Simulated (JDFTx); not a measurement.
# HgS (F-43m) in JDFTx: single point with PBEsol

Aim: the single point of HgS with PBEsol.

Program: JDFTx 1.7.0 (patched build). These are calculated values, not measurements. Logs are shortened: lines on timing, memory, paths and dates and some standing lists are left out, and cuts for length are marked. The log counts tension as positive stress, the text compression.

## Step 1: Starting point

The structure is cubic, space group F-43m (No. 216). The conventional cell has a = 5.852 Å, b = 5.852 Å, c = 5.852 Å, α = 90.00°, β = 90.00°, γ = 90.00°. Around Hg (site symmetry -43m) lie 4 S at 2.53 Å. S (site symmetry -43m) is surrounded by 4 Hg at 2.53 Å.

Measurements of this composition are mostly on another form, of space group No. 152.

## Step 2: Single point, PBEsol

Input file HgS.in:

```
lattice Face-Centered Cubic 11.0581103635
coords-type Lattice
ion Hg     0.0000000000     0.0000000000     0.0000000000 1
ion S      0.7500000000     0.7500000000     0.7500000000 1

ion-species pseudo/Hg.upf
ion-species pseudo/S.upf
elec-cutoff 33 264
elec-ex-corr gga-PBEsol
kpoint-folding 8 8 8
elec-smearing Fermi 0.0018374661
elec-n-bands 19
electronic-SCF nIterations 100 energyDiffThreshold 1e-09
electronic-minimize nIterations 30 energyDiffThreshold 1e-7
converge-empty-states yes
forces-output-coords Cartesian

dump-name run.$VAR
dump End Ecomponents EigStats BandEigs Kpoints Forces Stress ElecDensity
```

Potentials or basis: PseudoDojo-SR-PBEsol-0.4.1-standard.

Started as:

```bash
> jdftx -c 1 -i HgS.in -o HgS.out
```

What it wrote:

```text
*************** JDFTx 1.7.0 (patched build) ***************

Input parsed successfully to the following command list (including defaults):
[... the input with its defaults ...]

---------- Setting up symmetries ----------

Found 48 point-group symmetries of the bravais lattice
Found 24 space-group symmetries with basis
Applied RMS atom displacement 0 bohrs to make symmetries exact.

---------- Initializing the Grid ----------
R =
[            0      5.52906      5.52906  ]
[      5.52906            0      5.52906  ]
[      5.52906      5.52906            0  ]
unit cell volume = 338.051
G =
[  -0.568197   0.568197   0.568197  ]
[   0.568197  -0.568197   0.568197  ]
[   0.568197   0.568197  -0.568197  ]
Minimum fftbox size, Smin = [  60  60  60  ]
Chosen fftbox size, S = [  60  60  60  ]

---------- Initializing tighter grid for wavefunction operations ----------
R =
[            0      5.52906      5.52906  ]
[      5.52906            0      5.52906  ]
[      5.52906      5.52906            0  ]
unit cell volume = 338.051
G =
[  -0.568197   0.568197   0.568197  ]
[   0.568197  -0.568197   0.568197  ]
[   0.568197   0.568197  -0.568197  ]
Minimum fftbox size, Smin = [  44  44  44  ]
Chosen fftbox size, S = [  48  48  48  ]

---------- Exchange Correlation functional ----------
Initalized PBEsol GGA exchange.
Initalized PBEsol GGA correlation.

---------- Setting up pseudopotentials ----------
Width of ionic core gaussian charges (only for fluid interactions / plotting) set to 0

Reading pseudopotential file 'pseudo/Hg.upf':
  'Hg' pseudopotential, 'PBESOL' functional
  Generated using ONCVPSP code by D. R. Hamann
  20 valence electrons, 4 orbitals, 7 projectors, 1001 radial grid points, with lMax = 3
    5S    l: 0   occupation:  2.0   eigenvalue: -4.345523
    5P    l: 1   occupation:  6.0   eigenvalue: -2.445050
    5D    l: 2   occupation: 10.0   eigenvalue: -0.363070
    6S    l: 0   occupation:  2.0   eigenvalue: -0.252345
  Core radius for overlap checks: 1.57 bohrs.

Reading pseudopotential file 'pseudo/S.upf':
  'S' pseudopotential, 'PBESOL' functional
  Generated using ONCVPSP code by D. R. Hamann
  6 valence electrons, 2 orbitals, 6 projectors, 1001 radial grid points, with lMax = 2
    3S    l: 0   occupation:  2.0   eigenvalue: -0.631879
    3P    l: 1   occupation:  4.0   eigenvalue: -0.256451
  Core radius for overlap checks: 1.58 bohrs.

Initialized 2 species with 2 total atoms.

Folded 1 k-points by 8x8x8 to 512 k-points.

---------- Setting up k-points, bands, fillings ----------
Adding inversion symmetry to k-mesh for non-inversion-symmetric unit cell.
Reduced to 29 k-points under symmetry.
Computing the number of bands and number of electrons
Calculating initial fillings.
nElectrons:  26.000000   nBands: 19   nStates: 29

----- Setting up reduced wavefunction bases (one per k-point) -----
average nbasis = 3060.998 , ideal nbasis = 3060.890

---------- Setting up ewald sum ----------
Optimum gaussian width for ewald sums = 2.511201 bohr.
Real space sum over 1331 unit cells with max indices [  5  5  5  ]
Reciprocal space sum over 2197 terms with max indices [  6  6  6  ]

---------- Allocating electronic variables ----------
Initializing wave functions:  linear combination of atomic orbitals
Note: number of bands (19) exceeds available atomic orbitals (14)
Hg pseudo-atom occupations:   s ( 2 2 )  p ( 6 )  d ( 10 )
S pseudo-atom occupations:   s ( 2 )  p ( 4 )
	FillingsUpdate:  mu: +0.367969296  nElectrons: 26.000000
LCAOMinimize: Iter:   0  F: -166.3138411291292016  |grad|_K:  3.160e-03  alpha:  1.000e+00
	FillingsUpdate:  mu: +0.329479765  nElectrons: 26.000000
LCAOMinimize: Iter:   1  F: -166.3418643770855283  |grad|_K:  5.034e-05  alpha:  5.354e-01  linmin:  1.490e-01  cgtest: -4.459e-01
	FillingsUpdate:  mu: +0.329213923  nElectrons: 26.000000
[... 4 lines of inner loops ...]
LCAOMinimize: Iter:   4  F: -166.3418751360427166  |grad|_K:  2.296e-07  alpha:  8.378e-01  linmin: -9.394e-04  cgtest:  2.060e-03
	FillingsUpdate:  mu: +0.329516401  nElectrons: 26.000000
LCAOMinimize: Iter:   5  F: -166.3418751362890475  |grad|_K:  1.114e-08  alpha:  8.991e-01  linmin:  1.961e-02  cgtest: -1.275e-01
LCAOMinimize: Converged (|Delta F|<1.000000e-06 for 2 iters).

-------- Electronic minimization -----------
Will mix electronic density at each iteration.
	FillingsUpdate:  mu: +0.329516401  nElectrons: 26.000000
	FillingsUpdate:  mu: +0.322983835  nElectrons: 26.000000
SCF: Cycle:  0   F: -166.412418815808735   dF: -7.054e-02   |Residual|: 9.348e-02   |deigs|: 1.098e-01
	FillingsUpdate:  mu: +0.307969527  nElectrons: 26.000000
SCF: Cycle:  1   F: -166.425630815797064   dF: -1.321e-02   |Residual|: 3.204e-02   |deigs|: 1.203e-02
	FillingsUpdate:  mu: +0.303486726  nElectrons: 26.000000
SCF: Cycle:  2   F: -166.426289938567550   dF: -6.591e-04   |Residual|: 9.236e-03   |deigs|: 2.880e-03
	FillingsUpdate:  mu: +0.303923255  nElectrons: 26.000000
SCF: Cycle:  3   F: -166.426307120390334   dF: -1.718e-05   |Residual|: 2.805e-03   |deigs|: 8.416e-04
	FillingsUpdate:  mu: +0.304290916  nElectrons: 26.000000
SCF: Cycle:  4   F: -166.426310067312272   dF: -2.947e-06   |Residual|: 5.454e-04   |deigs|: 5.323e-04
	FillingsUpdate:  mu: +0.304368423  nElectrons: 26.000000
SCF: Cycle:  5   F: -166.426310556404019   dF: -4.891e-07   |Residual|: 2.749e-04   |deigs|: 1.708e-04
	FillingsUpdate:  mu: +0.304403166  nElectrons: 26.000000
SCF: Cycle:  6   F: -166.426310719828138   dF: -1.634e-07   |Residual|: 6.009e-05   |deigs|: 1.274e-04
	FillingsUpdate:  mu: +0.304398000  nElectrons: 26.000000
SCF: Cycle:  7   F: -166.426310771767987   dF: -5.194e-08   |Residual|: 3.038e-05   |deigs|: 1.243e-04
	FillingsUpdate:  mu: +0.304400954  nElectrons: 26.000000
SCF: Cycle:  8   F: -166.426310791541226   dF: -1.977e-08   |Residual|: 1.686e-05   |deigs|: 3.340e-04
	FillingsUpdate:  mu: +0.304402411  nElectrons: 26.000000
SCF: Cycle:  9   F: -166.426310799759079   dF: -8.218e-09   |Residual|: 1.371e-05   |deigs|: 1.597e-04
	FillingsUpdate:  mu: +0.304401893  nElectrons: 26.000000
SCF: Cycle: 10   F: -166.426310803082799   dF: -3.324e-09   |Residual|: 2.488e-05   |deigs|: 8.939e-05
	FillingsUpdate:  mu: +0.304404037  nElectrons: 26.000000
SCF: Cycle: 11   F: -166.426310804535632   dF: -1.453e-09   |Residual|: 4.448e-06   |deigs|: 8.434e-05
	FillingsUpdate:  mu: +0.304403627  nElectrons: 26.000000
SCF: Cycle: 12   F: -166.426310805062371   dF: -5.267e-10   |Residual|: 5.569e-06   |deigs|: 8.060e-05
	FillingsUpdate:  mu: +0.304403686  nElectrons: 26.000000
SCF: Cycle: 13   F: -166.426310805340762   dF: -2.784e-10   |Residual|: 5.216e-06   |deigs|: 4.393e-04
SCF: Converged (|Delta E|<1.000000e-09 for 2 iters).

Setting wave functions to eigenvectors of Hamiltonian
Converging empty states (this may take a while):
EmptyStates: None of the convergence criteria satisfied.
|deigs|: 9.755e-04

# Stress tensor in Cartesian coordinates [Eh/a0^3]:
[ -2.30239e-05            0            0  ]
[            0 -2.30239e-05            0  ]
[            0            0 -2.30239e-05  ]

# Ionic positions in lattice coordinates:
ion Hg   0.000000000000000   0.000000000000000   0.000000000000000 1
ion S   0.750000000000000   0.750000000000000   0.750000000000000 1

# Forces in Cartesian coordinates:
force Hg   0.000000000000000  -0.000000000000000   0.000000000000000 1
force S   0.000000000000000  -0.000000000000000  -0.000000000000000 1

# Energy components:
   Eewald =      -99.0885614758296498
       EH =       52.8909991241601460
     Eloc =     -159.8095241860405054
      Enl =        7.4919668621885593
      Exc =      -30.5827306537367711
 Exc_core =       11.1563097471231654
       KE =       51.5152523023715219
-------------------------------------
     Etot =     -166.4262882797635257
       TS =        0.0000225255772454
-------------------------------------
        F =     -166.4263108053407620

IonicMinimize: Iter:   0  F: -166.426310805340762  |grad|_K:  1.518e-35
IonicMinimize: Converged (|grad|_K<1.000000e-04).

#--- Lowdin population analysis ---
# oxidation-state Hg +1.116
# oxidation-state S -0.895

Dumping 'run.eigStats' ...
	eMin: -3.905373 at state 0 ( [ +0.000000 +0.000000 +0.000000 ] spin 0 )
	HOMO: +0.302321 at state 0 ( [ +0.000000 +0.000000 +0.000000 ] spin 0 )
	mu  : +0.304404
	LUMO: +0.329292 at state 1 ( [ +0.000000 +0.000000 +0.125000 ] spin 0 )
	eMax: +0.761408 at state 28 ( [ +0.250000 +0.500000 -0.250000 ] spin 0 )
	HOMO-LUMO gap: +0.026971
	Optical gap  : +0.032634 at state 1 ( [ +0.000000 +0.000000 +0.125000 ] spin 0 )
WARNING: the last solve of the electrons (or of bands or displaced states from it) ended unconverged.
Done!
[note: the HOMO, LUMO and gaps printed at the end count levels as full or empty at half filling, so they show a gap where a level is partly filled]
[note: the Lowdin charges miss the electrons that lie outside the files' atomic orbitals]
```

Run time: 2 min. Hardware: 1 thread of Arm Neoverse V2, shared host; peak memory 0.13 GiB.

What came out:

* Free energy: -4528.6906 eV
* Pressure: 0.7 GPa
* Band gap on the k mesh: none (metal or under the smearing width)

Levels at points of the mesh, in eV from the Fermi level:
```csv
k point,band 10,band 11,band 12,band 13,band 14,band 15,band 16,band 17
"(0.00, 0.00, 0.00)",-6.25,-0.62,-0.06,-0.06,-0.06,5.85,5.85,5.85
"(0.00, 0.00, 0.50)",-5.85,-5.65,-1.05,-1.05,1.44,6.59,6.59,6.73
"(0.00, 0.50, 0.50)",-5.82,-4.97,-2.42,-2.42,3.10,3.23,8.29,10.09
```

Caveat: the empty levels aren't tightly converged. The run has no spin-orbit coupling, so splittings on Hg are missing.
